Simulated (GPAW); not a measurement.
Runs of GPAW 26.7.0 on Ni. It takes space group Im-3m (No. 229, cubic). Conventional cell: a = 2.767 Å, b = 2.767 Å, c = 2.767 Å, α = 90.00°, β = 90.00°, γ = 90.00°. Ni (site symmetry m-3m) is surrounded by 8 Ni at 2.40 Å. This isn't the form of Ni at room conditions, which is fcc.

| task | level | potentials or basis | cell | k mesh | cutoff (eV) | maxiter | optimizer | fmax | max steps | convergence | mesh quality | gap on the mesh (eV) | pressure (GPa) | moment (μB) | relaxed volume (Å³/atom) |
| --- | --- | --- | --- | --- | --- | --- | --- | --- | --- | --- | --- | --- | --- | --- | --- |
| relaxation of cell and atoms | PBEsol+D3(BJ) | PAW data sets generated in the run's folder for this functional, pw | relaxed | 13 × 13 × 13 | 600 | 150 | BFGS | 0.02 eV/Å | 60 | density=1e-05 forces=0.0001 | not flagged | none | 0.1 | 0.56 | 10.32 |
| relaxation of cell and atoms | PBEsol | PAW data sets generated in the run's folder for this functional, pw | relaxed | 13 × 13 × 13 | 600 | 150 | BFGS | 0.02 eV/Å | 60 | density=1e-05 forces=0.0001 | not flagged | none | 0.2 | 0.59 | (b) |
| relaxation of cell and atoms | PBEsol+D3 | PAW data sets generated in the run's folder for this functional, pw | relaxed | 13 × 13 × 13 | 600 | 150 | BFGS | 0.02 eV/Å | 60 | density=1e-05 forces=0.0001 | not flagged | none | 0.1 | 0.56 | 10.32 |
| G0W0 quasiparticle levels | LDA | the program's PAW data sets (release 1.2.1) made for this functional, pw | as given | 7 × 7 × 7 | 500 | 150 | - | - | - | - | coarse | none | - | (a) | - |
| single point | LDA | the program's PAW data sets (release 1.2.1) made for this functional, pw | as given | 11 × 11 × 11 | 500 | 120 | - | - | - | default | not flagged | none | -8.8 | 0.57 | - |
| relaxation of cell and atoms | PBEsol+D3(BJ)+ATM | PAW data sets generated in the run's folder for this functional, pw | relaxed | 13 × 13 × 13 | 600 | 150 | BFGS | 0.02 eV/Å | 60 | density=1e-05 forces=0.0001 | not flagged | none | 0.0 | 0.57 | 10.39 |
| relaxation of cell and atoms | PBEsol+D4 | PAW data sets generated in the run's folder for this functional, pw | relaxed | 13 × 13 × 13 | 600 | 150 | BFGS | 0.02 eV/Å | 60 | density=1e-05 forces=0.0001 | not flagged | none | 0.0 | 0.57 | 10.45 |

Alike in all rows: spin collinear, ferromagnetic start; smearing fermi-dirac 0.05 eV.

**Question.** Fill in the values left out.

**Answer.** (a) 0.50; (b) 10.61.

Caveats: some runs use coarse meshes; the stock nickel data set gives pressures a few GPa off other programs; each step starts from the last one's moments, so a moment once lost doesn't come back (some runs); the real-space grid changes only in steps as the cell moves (some runs); pairwise dispersion overbinds metals, which lowers pressure and volume (some runs); G0W0 is unreliable with partly filled bands (some runs); on this mesh the treatment of q = 0 moves the result by about a tenth of an eV (some runs); the long-wavelength limit can be off by several per cent where d states take part (some runs).

A k mesh can miss the band edges.

A gap of «none» marks a metal or a gap under the smearing width.

Not every run made on this cell is shown here.

Time and hardware: 7 timed runs behind this took 46 s to 25 min of wall time each (median 1.9 min), on one thread of Intel Xeon Platinum 8175M (Skylake/Cascade Lake) or Intel Xeon at 2.5 GHz (Skylake/Cascade Lake). Among them: LDA single point, 46 s; PBEsol cell relaxation, 71 s; PBEsol+D3(BJ) cell relaxation, 1.8 min; PBEsol+D3 cell relaxation, 1.9 min; PBEsol+D4 cell relaxation, 2 min. The times give a sense of scale, and aren't a controlled comparison. The hosts were shared, so the times are rough.
